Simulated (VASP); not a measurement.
## MnAl15N16 (a cell with a defect): single point with PBEsol+U

MnAl15N16 (a cell with a defect):

```
Mn Al N
1.0
     6.22000    0.00000    0.00000
    -3.11000    5.38668    0.00000
     0.00000    0.00000    9.96000
Mn Al N
1 15 16
Cartesian
  1.5550 0.8978 0.0000
  1.5550 0.8978 4.9800
  0.0000 3.5911 0.0000
  0.0000 3.5911 4.9800
  4.6650 0.8978 0.0000
  4.6650 0.8978 4.9800
  3.1100 3.5911 0.0000
  3.1100 3.5911 4.9800
  0.0000 1.7956 2.4900
  0.0000 1.7956 7.4700
  -1.5550 4.4889 2.4900
  -1.5550 4.4889 7.4700
  3.1100 1.7956 2.4900
  3.1100 1.7956 7.4700
  1.5550 4.4889 2.4900
  1.5550 4.4889 7.4700
  1.5550 0.8978 1.9024
  1.5550 0.8978 6.8824
  0.0000 3.5911 1.9024
  0.0000 3.5911 6.8824
  4.6650 0.8978 1.9024
  4.6650 0.8978 6.8824
  3.1100 3.5911 1.9024
  3.1100 3.5911 6.8824
  0.0000 1.7956 4.3924
  0.0000 1.7956 9.3724
  -1.5550 4.4889 4.3924
  -1.5550 4.4889 9.3724
  3.1100 1.7956 4.3924
  3.1100 1.7956 9.3724
  1.5550 4.4889 4.3924
  1.5550 4.4889 9.3724
```

* Program: VASP 6.6.1
* Task: single point
* Functional: PBEsol
* Potentials or basis: VASP PAW PBE potentials, release 64 (Mn_pv, Al, N)
* Cutoff: 450 eV
* k mesh: 3 × 3 × 2
* Occupations: gaussian, width 0.03 eV
* Spin: no spin polarisation
* Hubbard terms: Mn d U = 3.5 eV
* Dq: 0
* Further INCAR settings: LREAL = Auto; ALGO = Normal; EDIFF = 1e-05; NBANDS = 91

```
Largest force                                         : 0.623 eV/Å
Band gap on the k mesh                                : 1.87 eV, direct
Valence electrons inside the program's atomic spheres : Mn 11.97; Al 0.81, 0.82; N 3.81, 3.84
```

Forces in eV/Å, atoms in the order of the input:
```
Mn   0.000  0.000 -0.017
Al   0.000  0.000 -0.013
Al   0.143  0.083  0.186
Al   0.012  0.007 -0.031
Al   0.000 -0.165  0.186
Al   0.000 -0.014 -0.031
Al  -0.143  0.083  0.186
Al  -0.012  0.007 -0.031
Al  -0.038  0.022 -0.113
Al   0.056 -0.032 -0.051
Al   0.000 -0.044 -0.113
Al   0.000  0.064 -0.051
Al   0.038  0.022 -0.113
Al  -0.056 -0.032 -0.051
Al   0.000  0.000 -0.025
Al   0.000  0.000  0.044
N    0.000  0.000  0.577
N    0.000  0.000  0.031
N   -0.008 -0.005  0.016
N   -0.001 -0.001  0.003
N    0.000  0.010  0.016
N    0.000  0.001  0.003
N    0.008 -0.005  0.016
N    0.001 -0.001  0.003
N    0.014 -0.008  0.025
N   -0.500  0.289 -0.233
N    0.000  0.016  0.025
N    0.000 -0.578 -0.233
N   -0.014 -0.008  0.025
N    0.500  0.289 -0.233
N    0.000  0.000  0.041
N    0.000  0.000 -0.043
```

Levels at points of the mesh, in eV from the valence-band top:
| k point | band 66 | band 67 | band 68 | band 69 | band 70 | band 71 | band 72 | band 73 |
| --- | --- | --- | --- | --- | --- | --- | --- | --- |
| (0.00, 0.00, 0.00) | -1.68 | -1.56 | -0.11 | -0.11 | 2.09 | 2.27 | 2.27 | 2.80 |
| (0.00, 0.00, 0.50) | -1.73 | -1.73 | -0.08 | -0.08 | 1.94 | 2.21 | 2.21 | 3.55 |

Eigenvalues of the final occupation matrices:
```tsv
site	spin	trace	eigenvalues
site 1 d	1	2.63	0.26 0.26 0.26 0.92 0.92
site 1 d	2	2.63	0.26 0.26 0.26 0.92 0.92
```

It took 85 s on 4 MPI ranks on Intel(R) Xeon(R) 6975P-C (Granite Rapids), with other jobs on the host, peak memory 0.44 GiB a rank.

Caveat: the PAW data sets were made with another functional, which shifts forces and pressure a little. Spin polarisation is off, so any magnetic state and its effect on volume and gap are missing.
